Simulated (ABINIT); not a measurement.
Runs of ABINIT 10.8.3 (patched build) on HgS. Symmetry: F-43m, No. 216, cubic system. Conventional cell: a = 5.852 Å, b = 5.852 Å, c = 5.852 Å, α = 90.00°, β = 90.00°, γ = 90.00°. Hg (site symmetry -43m) is surrounded by 4 S at 2.53 Å. S (site symmetry -43m) has 4 Hg at 2.53 Å as nearest neighbours. Measurements of this composition are mostly on another form, of space group No. 152.

```tsv
task	level	potentials or basis	spin	cell	k mesh	cutoff (eV)	stop of the response cycle (tolvrs)	q points	q points (reduced)	fine-grid cutoff	gap on the mesh (eV)	pressure (GPa)
single point	LDA	PseudoDojo NC SR LDA v0.4.1 standard	off	as given	6 × 6 × 6	707	-	-	-	-	none	-
single point	PBE	PseudoDojo NC FR PBE v0.4 stringent	SOC, no magnetisation	as given	6 × 6 × 6	1034	-	-	-	-	0.11	3.3
single point	PBE	PseudoDojo NC FR PBE v0.4 standard	SOC, no magnetisation	as given	6 × 6 × 6	789	-	-	-	-	0.11	3.2
phonons at a zone-boundary q	PBE	PseudoDojo NC FR PBE v0.4 standard	SOC, no magnetisation	as given	4 × 4 × 4, with 4 shifts	789	1e-08	["W"]	[[0.5, 0.25, 0.75]]	-	-	3.2
single point	PBEsol	JTH PAW PBE v2.0	off	cell squeezed	6 × 6 × 6	544	-	-	-	1088.46 eV	none	(a)
```

Alike in all rows: smearing fermi-dirac 0.05 eV.

Task: Fill in the values left out.

Result: (a) 7.7.

Caveats: the cutoff is short for stress, so the pressure is rough (some runs); the mesh is coarse for a metal's response (some runs); the PAW data sets were made with another functional, which shifts forces and pressure a little (some runs).

A k mesh can miss the band edges, and rows without SOC leave out spin-orbit coupling on Hg.

A gap of «none» marks a metal or a gap under the smearing width.

The runs don't all hold the same shells in valence.

Run times: 5 timed runs behind this took 6.6 s to 52 min of wall time each (median 40 s), on 1 to 4 threads or MPI ranks of Arm Neoverse V1 or Arm Neoverse V2. Of these: LDA single point, 6.6 s on 4 MPI ranks; PBEsol single point, 34 s on one thread; PBE single point with spin-orbit coupling (2 runs), 40 to 56 s each on 4 MPI ranks. Launch command of the longest: `mpirun --bind-to none -np 4 abinit run.abi > log 2>&1`. Each time covers all that its run computed. The hosts were shared, so the times are rough.
